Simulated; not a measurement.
# TiSe2 (P-3m1): further runs

Runs on TiSe2. Level: revPBE+D4. Tasks: single point, equation of state.

The COD entry that gives the cell may itself be a prediction, so a difference from it is no test against experiment.

Program: an electronic-structure code. These are calculated values, not measurements. Logs are shortened: lines on timing, memory, paths and dates and some standing lists are left out, and cuts for length are marked.

## (1) Starting point

Symmetry: P-3m1, No. 164, trigonal system. Conventional cell: a = 3.536 Å, b = 3.536 Å, c = 6.004 Å, α = 90.00°, β = 90.00°, γ = 120.00°. Se (site symmetry 3m) is surrounded by 3 Ti at 2.55 Å. Ti (site symmetry -3m) has 6 Se at 2.55 Å as nearest neighbours.

## (2) Single point, revPBE+D4, 20.37 Å³/atom (volume scaled by 0.94)

Contents of input.yaml:

```yaml
crystal:
  lattice:
    - [3.4638164804, 0.0, 0.0]
    - [-1.7319082402, 2.9997530661, 0.0]
    - [0.0, 0.0, 5.8814349967]
  atoms:
    - { symbol: Se, position: [0.6666666667, 0.3333333333, 0.7448] }
    - { symbol: Se, position: [0.3333333333, 0.6666666667, 0.2552] }
    - { symbol: Ti, position: [0.0, 0.0, 0.0] }
hamiltonian:
  xc: revpbe
  pseudopotentials: { kind: paw }
  dispersion: d4
kpoints:
  mp_grid: { grid: [9, 9, 5] }
scf:
  occupations: { method: fermi_dirac, width: 0.05 }
output:
  forces: true
  stress: true
  eigenvalues: true
```

Potentials or basis: built-in PAW.

Command:

```bash
$ dft run input.yaml --threads 2 --pin off --max-ram 5120MiB --backend cpu --events-out ev --progress --plain --runs-dir out
```

Standard output:

```text
Warning: RAYON_NUM_THREADS=2 ignored (pool sized by the plan → 2); use --threads N
Engine: dft, aarch64-unknown-linux-gnu
Pseudopotentials: kind: paw
Pseudopotential: Se, paw, valence charge 16, recommended cutoff 420 eV (normal), Se.paw
Pseudopotential: Ti, paw, valence charge 12, recommended cutoff 420 eV (normal), Ti.paw
Functional definition: revPBE
  parameter kappa = 1.245
  parameter beta = 0.06672455060314922
  exchange = pbe_x(kappa = kappa, mu = beta*pi^2/3)
  correlation = pbe_c(beta = beta)
Crystal: 3 atoms, lattice volume = 61.112 Å³
Basis set: ecut = 420 eV, 1165 PW (Γ), exchange–correlation on 48×48×80 points (8 copies of the dense FFT grid, shifted against one another)
Bands: 27, of which v1, the nominal top of the filled ones, is band 22 counted from 1 (21 counted from 0)
Symmetry: 12 space group operations
Space group: P-3m1 (ITA 164), of the structure as read, at distance tolerance 3.9e-5 Å
k-points: 50 of 405
Non-local potential: Se, projectors of the file, l = 0: 2, l = 1: 2, l = 2: 3, l = 3: 1
Non-local potential: Ti, projectors of the file, l = 0: 3, l = 1: 2, l = 2: 3, l = 3: 1
PAW form: soft (Blöchl's): semilocal exchange-correlation on the pseudo side does not see the compensation charge
PAW frozen core: Se, regenerated for the run's functional, and the local potential with it (the file was generated under x = pbe(κ = 0.804, μ = 0.2195149727645171), c = pbe(β = 0.06672455060314922))
PAW frozen core: Ti, regenerated for the run's functional, and the local potential with it (the file was generated under x = pbe(κ = 0.804, μ = 0.2195149727645171), c = pbe(β = 0.06672455060314922))
PAW one-centre angular grid: Se, 590 points (default); XC on 64 Gauss nodes
PAW one-centre angular grid: Ti, 590 points (default); XC on 64 Gauss nodes
Initial density: superposition of atomic densities (neutral atoms: chi_scale 0, normalization atom), corrected by the library's trained network
Initial wavefunctions: pseudopotential atomic-orbital guess
Functional: x = revpbe(κ = 1.245, μ = 0.2195149727645171), c = pbe(β = 0.06672455060314922)
SCF iter   1: F=—  HF=-13454.592529 eV  |F-HF|=—  |Δ(HF+E_count)|=         —  Δρ=3.08e-3  dr2=1.25e-2  ethr=1.77e-3  ⟨swp⟩=5.6  Hψ=5036  notcnv=0
preconditioner: auto → LDOS  [metal: Δε(μ)=0.065 eV  Ē_g=7.539 eV  σ=0.050 eV  W_gap=0.31  n_scr=22 (ndim 8)  ℏωp=19.0 eV  f_vac=0.025  D(μ)=0.69/eV (n_scr^D=2)  β→1.0]
SCF iter   2: F=—  HF=-13454.597777 eV  |F-HF|=—  |Δ(HF+E_count)|=   5.25e-3  Δρ=5.70e-3  dr2=4.52e-2  ethr=2.84e-5  ⟨swp⟩=2.1  Hψ=2345  notcnv=0
SCF iter   3: F=—  HF=-13454.592682 eV  |F-HF|=—  |Δ(HF+E_count)|=   5.10e-3  Δρ=7.98e-4  dr2=7.06e-4  ethr=2.84e-5  ⟨swp⟩=2.0  Hψ=1898  notcnv=0
SCF iter   4: F=—  HF=-13454.592605 eV  |F-HF|=—  |Δ(HF+E_count)|=   7.72e-5  Δρ=5.39e-5  dr2=3.34e-6  ethr=1.60e-6  ⟨swp⟩=1.1  Hψ=1355  notcnv=0
SCF iter   5: F=—  HF=-13454.592621 eV  |F-HF|=—  |Δ(HF+E_count)|=   1.64e-5  Δρ=1.73e-5  dr2=2.11e-7  ethr=7.58e-9  ⟨swp⟩=2.0  Hψ=2397  notcnv=0
SCF iter   6: F=-13454.592621 eV  HF=-13454.592621 eV  |F-HF|=2.80e-10  |Δ(HF+E_count)|=   1.31e-7  Δρ=3.19e-6  dr2=7.05e-9  ethr=2.27e-10  ⟨swp⟩=5.5  Hψ=5806  notcnv=0
SCF 1 converged in 6 iterations: F = -13454.592621 eV  dr2 = 7.05e-9
SCF converged after 6 iterations
Free energy (F): -13454.592621 eV
Harris-Foulkes:  -13454.592621 eV  (|F-HF|=2.80e-10)
Internal energy: -13454.586874 eV  (E = F + TS)
E sigma→0 (E₀):  -13454.589748 eV
Entropy (-TS):   -0.005746 eV (-1.915 meV/atom)
Fermi energy:    10.686534 eV
--- Per-component energies (eV) ---
  E_band       = -880.392617
  E_kinetic    = 513.376840
  E_local      = -5623.967591  (includes V_loc(G=0)·N_el)
  E_nonlocal   = -1188.482163
  E_hartree    = 2733.849623
  E_xc         = -308.866376
  E_vxc        = -321.720859  (∫ρ·V_xc dr)
  E_paw        = -4879.590959  (= ΣΔE_a)
  E_vpaw       = 272.701980  (= ΣTr[D̂ρ^β])
  E_aug_tail   = -0.001046  (compensation charges beyond the density's cutoff)
  E_ewald      = -4698.562766
  E_disp       = -1.909782  (pairwise vdW)
  E_core_change = -0.432654  (= ΣΔE_core)
  E_smearing   = -0.005746  (= −TS)
  E_closure    = 0.000000  (closes the sum)
  Σ components = -13454.592621   (vs F -13454.592621, Δ=0.00e0)
--- Forces (eV/Å), atoms counted from 1 ---
  atom   1  Se     0.00000000    -0.00000000    -0.80040742
  atom   2  Se    -0.00000000     0.00000000     0.80040742
  atom   3  Ti    -0.00000000     0.00000000     0.00000000
  max |Σ_I F_I| component: 1.05e-30 eV/Å
--- Stress (GPa, compression-positive) ---
        4.031253       0.000000      -0.000000
       -0.000000       4.031253      -0.000000
       -0.000000      -0.000000       5.182872
  P = ⅓ Tr σ = 4.4151 GPa (44.151 kbar)
--- Band table (eV; the first three rows and the last of 50) ---
  k-point 0: bands = ["-46.8506", "-36.6699", "-36.6699", "-36.6697", "-36.6697", "-36.6605", "-36.6605", "-36.6597", "-36.6597", "-36.6554", "-36.6548", "-23.0614", "-23.0316", "-23.0316", "-3.6169", "-1.9924", "4.9995", "8.2301", "8.2301", "10.9365", "11.1854", "11.1854", "11.2622", "11.2622", "11.3804", "14.2785", "14.2785"]
  k-point 1: bands = ["-46.8506", "-36.6701", "-36.6701", "-36.6695", "-36.6695", "-36.6605", "-36.6605", "-36.6598", "-36.6598", "-36.6554", "-36.6549", "-23.0615", "-23.0317", "-23.0317", "-3.5120", "-2.1778", "5.4095", "8.2499", "8.2499", "9.8392", "11.1587", "11.1587", "11.1954", "11.1954", "11.8608", "14.4095", "14.4095"]
  k-point 2: bands = ["-46.8506", "-36.6703", "-36.6703", "-36.6693", "-36.6693", "-36.6604", "-36.6604", "-36.6598", "-36.6598", "-36.6552", "-36.6550", "-23.0615", "-23.0317", "-23.0317", "-3.2522", "-2.5591", "6.4118", "8.2832", "8.2832", "8.3505", "11.0393", "11.0393", "11.1712", "11.1712", "12.0692", "14.6194", "14.6194"]
  k-point 49: bands = ["-46.8397", "-36.6696", "-36.6688", "-36.6688", "-36.6674", "-36.6604", "-36.6604", "-36.6601", "-36.6597", "-36.6537", "-36.6537", "-23.1121", "-23.1121", "-23.0302", "-1.6336", "-1.6336", "6.1415", "6.1415", "6.5977", "7.4826", "8.4611", "8.4611", "11.9138", "12.0975", "12.0975", "14.2781", "14.2781"]
```

It took 2.2 s on 2 threads of Arm Neoverse V1, shared host; peak memory 0.37 GiB.

Results:

| Property | Result |
| --- | --- |
| Free energy | -13454.5926 eV |
| Pressure | 4.4 GPa |
| Largest force | 0.800 eV/Å |
| Band gap on the k mesh | none (metal or under the smearing width) |

Caveat: the PAW data sets come from PBE, with cores solved anew for the run's functional, which leaves a small shift of forces and pressure.

## (3) Single point, revPBE+D4, 20.80 Å³/atom (volume scaled by 0.96)

Edit input.yaml of step 2 so:

```diff
@@ -2,5 +2,5 @@
   lattice:
-    - [3.4638164804, 0.0, 0.0]
-    - [-1.7319082402, 2.9997530661, 0.0]
-    - [0.0, 0.0, 5.8814349967]
+    - [3.4882103579, 0.0, 0.0]
+    - [-1.744105179, 3.0208787837, 0.0]
+    - [0.0, 0.0, 5.9228549177]
   atoms:
```

Potentials or basis: built-in PAW.

Command:

```bash
$ dft run input.yaml --threads 2 --pin off --max-ram 5120MiB --backend cpu --events-out ev --progress --plain --runs-dir out
```

It took 2.1 s on 2 threads of Arm Neoverse V1, shared host; peak memory 0.37 GiB.

It converged, with:

```
Free energy            : -13454.6198 eV
Pressure               : 2.3 GPa
Largest force          : 0.557 eV/Å
Band gap on the k mesh : none (metal or under the smearing width)
```

Caveat: the PAW data sets come from PBE, with cores solved anew for the run's functional, which leaves a small shift of forces and pressure.

## (4) Single point, revPBE+D4, 21.24 Å³/atom (volume scaled by 0.98)

Edit input.yaml of step 3 so:

```diff
@@ -2,5 +2,5 @@
   lattice:
-    - [3.4882103579, 0.0, 0.0]
-    - [-1.744105179, 3.0208787837, 0.0]
-    - [0.0, 0.0, 5.9228549177]
+    - [3.5122677413, 0.0, 0.0]
+    - [-1.7561338707, 3.0417130889, 0.0]
+    - [0.0, 0.0, 5.9637034838]
   atoms:
```

Command:

```bash
$ dft run input.yaml --threads 2 --pin off --max-ram 5120MiB --backend cpu --events-out ev --progress --plain --runs-dir out
```

Wall time 2.2 s (2 threads of Arm Neoverse V1, shared host); peak memory 0.37 GiB.

It converged, with:

```yaml
Free_energy: -13454.6310 eV
Pressure: 0.5 GPa
Largest_force: 0.331 eV/Å
Band_gap_on_the_k_mesh: none (metal or under the smearing width)
```

Caveat: the PAW data sets come from PBE, with cores solved anew for the run's functional, which leaves a small shift of forces and pressure.

## (5) Single point, revPBE+D4, 21.67 Å³/atom

Edit input.yaml of step 4 so:

```diff
@@ -2,5 +2,5 @@
   lattice:
-    - [3.5122677413, 0.0, 0.0]
-    - [-1.7561338707, 3.0417130889, 0.0]
-    - [0.0, 0.0, 5.9637034838]
+    - [3.536, 0.0, 0.0]
+    - [-1.768, 3.0622658278, 0.0]
+    - [0.0, 0.0, 6.004]
   atoms:
@@ -21 +21,5 @@
   eigenvalues: true
+  write_density: true
+  write_potential: true
+  elf: true
+  volumetric_format: npy
```

Command:

```bash
$ dft run input.yaml --threads 2 --pin off --max-ram 5120MiB --backend cpu --events-out ev --progress --plain --runs-dir out
```

Run time: 3.2 s. Hardware: 2 threads of Arm Neoverse V1, shared host; peak memory 0.38 GiB.

Results (log left out):

```yaml
Free_energy: -13454.6277 eV
Pressure: -1.2 GPa
Largest_force: 0.120 eV/Å
Band_gap_on_the_k_mesh: none (metal or under the smearing width)
```

Caveat: the PAW data sets come from PBE, with cores solved anew for the run's functional, which leaves a small shift of forces and pressure.

## (6) Single point, revPBE+D4, 22.10 Å³/atom (volume scaled by 1.02)

Edit input.yaml of step 5 so:

```diff
@@ -2,5 +2,5 @@
   lattice:
-    - [3.536, 0.0, 0.0]
-    - [-1.768, 3.0622658278, 0.0]
-    - [0.0, 0.0, 6.004]
+    - [3.559417901, 0.0, 0.0]
+    - [-1.7797089505, 3.082546325, 0.0]
+    - [0.0, 0.0, 6.0437627482]
   atoms:
@@ -21,5 +21 @@
   eigenvalues: true
-  write_density: true
-  write_potential: true
-  elf: true
-  volumetric_format: npy
```

Potentials or basis: built-in PAW.

Command:

```bash
$ dft run input.yaml --threads 2 --pin off --max-ram 5120MiB --backend cpu --events-out ev --progress --plain --runs-dir out
```

Wall time 2.5 s (2 threads of Arm Neoverse V1, shared host); peak memory 0.38 GiB.

Results (log left out):

```yaml
Free_energy: -13454.6113 eV
Pressure: -2.8 GPa
Largest_force: 0.076 eV/Å
Band_gap_on_the_k_mesh: none (metal or under the smearing width)
```

Caveat: the PAW data sets come from PBE, with cores solved anew for the run's functional, which leaves a small shift of forces and pressure.

## (7) Single point, revPBE+D4, 22.54 Å³/atom (volume scaled by 1.04)

Edit input.yaml of step 6 so:

```diff
@@ -2,5 +2,5 @@
   lattice:
-    - [3.559417901, 0.0, 0.0]
-    - [-1.7797089505, 3.082546325, 0.0]
-    - [0.0, 0.0, 6.0437627482]
+    - [3.5825316519, 0.0, 0.0]
+    - [-1.791265826, 3.1025634204, 0.0]
+    - [0.0, 0.0, 6.0830090605]
   atoms:
```

Command:

```bash
$ dft run input.yaml --threads 2 --pin off --max-ram 5120MiB --backend cpu --events-out ev --progress --plain --runs-dir out
```

Run time: 2.5 s. Hardware: 2 threads of Arm Neoverse V1, shared host; peak memory 0.38 GiB.

The run converged. Its results:

```yaml
Free_energy: -13454.5832 eV
Pressure: -4.1 GPa
Largest_force: 0.258 eV/Å
Band_gap_on_the_k_mesh: none (metal or under the smearing width)
```

Caveat: the PAW data sets come from PBE, with cores solved anew for the run's functional, which leaves a small shift of forces and pressure.

## (8) Single point, revPBE+D4, 22.97 Å³/atom (volume scaled by 1.06)

Edit input.yaml of step 7 so:

```diff
@@ -2,5 +2,5 @@
   lattice:
-    - [3.5825316519, 0.0, 0.0]
-    - [-1.791265826, 3.1025634204, 0.0]
-    - [0.0, 0.0, 6.0830090605]
+    - [3.6053509401, 0.0, 0.0]
+    - [-1.80267547, 3.1223255037, 0.0]
+    - [0.0, 0.0, 6.1217553858]
   atoms:
```

Command:

```bash
$ dft run input.yaml --threads 2 --pin off --max-ram 5120MiB --backend cpu --events-out ev --progress --plain --runs-dir out
```

Run time: 2.6 s. Hardware: 2 threads of Arm Neoverse V1, shared host; peak memory 0.39 GiB.

The run converged. Its results:

```
Free energy            : -13454.5445 eV
Pressure               : -5.4 GPa
Largest force          : 0.428 eV/Å
Band gap on the k mesh : none (metal or under the smearing width)
```

Caveat: the PAW data sets come from PBE, with cores solved anew for the run's functional, which leaves a small shift of forces and pressure.

## (9) Equation of state, revPBE+D4

Potentials or basis: built-in PAW.

This step only gathers the single runs of the series.

Results:

* Equilibrium volume: 21.35 Å³/atom
* Bulk modulus at fixed shape and positions: 85 GPa
* Pressure derivative of the bulk modulus: 4.1

Energy against volume, from the lowest point:
```csv
volume (Å³/atom),energy (meV/atom)
20.371,12.79
20.804,3.72
21.237,0.00
21.671,1.11
22.104,6.56
22.538,15.94
22.971,28.84
```

Caveat: the potentials were made for another functional, which shifts forces and pressure; the cell was scaled at fixed shape and fractional positions, which overstates the stiffness of a crystal with free parameters, most of all of layers and chains.
